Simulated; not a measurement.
VAu4:

```xyz
5
Lattice="-3.2455 3.2455 2.0150 3.2455 -3.2455 2.0150 3.2455 3.2455 -2.0150" Properties=species:S:1:pos:R:3 pbc="T T T"
Au    3.9168    1.3290    0.0000
Au   -0.6713    1.9165    2.0150
Au    1.9165    0.6713    2.0150
Au    1.3290    2.5742    0.0000
V     0.0000    0.0000    0.0000
```

The cell is a database's computed one.

Base run:

```yaml
Program: an electronic-structure code
Functional: PBE
Potentials_or_basis: built-in PAW
Cutoff: "420 eV (not typed: the program's choice for these potentials)"
k_mesh: 6 × 6 × 6
Occupations: fermi-dirac, width 0.05 eV
Spin: collinear spin, ferromagnetic start
Starting_moments: "[0.0, 0.0, 0.0, 0.0, 2.0] μB"
Hubbard_terms: Au d U = 2 eV, V d U = 2 eV
```

Its results: band gap on the k mesh none (metal or under the smearing width); pressure 8.1 GPa; net moment 2.79 μB per cell; site moments Au +0.01, +0.00; V +2.52 μB; largest force 0.216 eV/Å.

After a change of settings the same cell gave: band gap on the k mesh none (metal or under the smearing width); pressure 12.7 GPa; net moment 2.99 μB per cell; site moments Au +0.01; V +2.67 μB; largest force 0.312 eV/Å. Which change was it?
A. hubbard terms from Au d U = 2 eV, V d U = 2 eV to Au d U = 4 eV, V d U = 4 eV
B. hubbard terms from Au d U = 2 eV, V d U = 2 eV to none; hubbard projectors from ortho-atomic (the default) to none
C. hubbard terms from Au d U = 2 eV, V d U = 2 eV to Au d U = 3 eV, V d U = 3 eV

A.

Caveats: the magnetic or orbital state may not be the lowest; the U is typed as a test and isn't derived for this compound.

Cost: one of the runs behind this, the PBE single point (5 atoms in its input), took 20 s (wall time) on 2 threads of Arm Neoverse V1, with a peak memory of 0.55 GiB. Launch command: `dft run input.yaml --threads 2 --pin off --max-ram 5632MiB --backend cpu --events-out ev --progress --plain --runs-dir out`. The host was shared, and the program was a development build.
